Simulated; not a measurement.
Wires are cut from relaxed bulk MgSe (F-43m, not its usual structure, 26.93 Å³/atom, gap on the mesh 2.54 eV); atoms and period are relaxed, and energies count from that bulk.

All numbers below come from DFT PBE, scalar-relativistic, plane waves, PAW.

Settings: cutoff 420 eV, Γ-centred mesh 1×1×8 on the computed 16-atom cell, Gaussian smearing of 0.05 eV; collinear spin from starting moments 0.3 0.3 0.3 0.3 0.3 0.3 0.3 0.3 0.3 0.3 0.3 0.3 0.3 0.3 0.3 0.3 μB.

Start ([110] wire, 16 host atoms a period):

```
CELL_PARAMETERS angstrom
17.50000 0.00000 0.00000
0.00000 19.80000 0.00000
0.00000 0.00000 4.23910
ATOMIC_POSITIONS crystal
Mg 0.50000 0.53785 0.00000
Mg 0.50000 0.23507 0.00000
Se 0.50000 0.61354 0.50000
Se 0.50000 0.31076 0.50000
Mg 0.37888 0.68924 0.50000
Mg 0.37888 0.38646 0.50000
Se 0.62112 0.76493 0.00000
Se 0.62112 0.46215 0.00000
Mg 0.62112 0.68924 0.50000
Mg 0.62112 0.38646 0.50000
Se 0.37888 0.76493 0.00000
Se 0.37888 0.46215 0.00000
Mg 0.25777 0.53785 0.00000
Mg 0.74223 0.53785 0.00000
Se 0.25777 0.61354 0.50000
Se 0.74223 0.61354 0.50000
```

**Question.** Give the relaxed structure and its energy.

**Answer.** The free energy falls by 184 meV/atom.

* excess energy (eV per host atom): 0.462
* line energy (eV/Å): 1.746
* period (Å): 4.237
* gap on the mesh (eV): 0.42
* size of the moment (μB per cell): 0.00

Relaxed structure:
```
CELL_PARAMETERS angstrom
17.50000 0.00000 0.00000
0.00000 19.80000 0.00000
0.00000 0.00000 4.23672
ATOMIC_POSITIONS crystal
Mg 0.50000 0.51095 0.00000
Mg 0.50000 0.21332 0.00000
Se 0.50000 0.58712 0.50000
Se 0.50000 0.29364 0.50000
Mg 0.39907 0.68426 0.50000
Mg 0.41373 0.40201 0.50000
Se 0.56909 0.75727 0.00000
Se 0.64373 0.45232 0.00000
Mg 0.60093 0.68426 0.50000
Mg 0.58627 0.40201 0.50000
Se 0.43091 0.75727 0.00000
Se 0.35627 0.45232 0.00000
Mg 0.29423 0.57083 0.00000
Mg 0.70577 0.57083 0.00000
Se 0.26411 0.63357 0.50000
Se 0.73589 0.63357 0.50000
```

Each run keeps its start's symmetry and one magnetic start, so lower states can exist.

The run took 17 min on 4 threads of Intel(R) Xeon(R) Platinum 8488C (Sapphire Rapids), on a shared host, peak memory 4.2 GiB.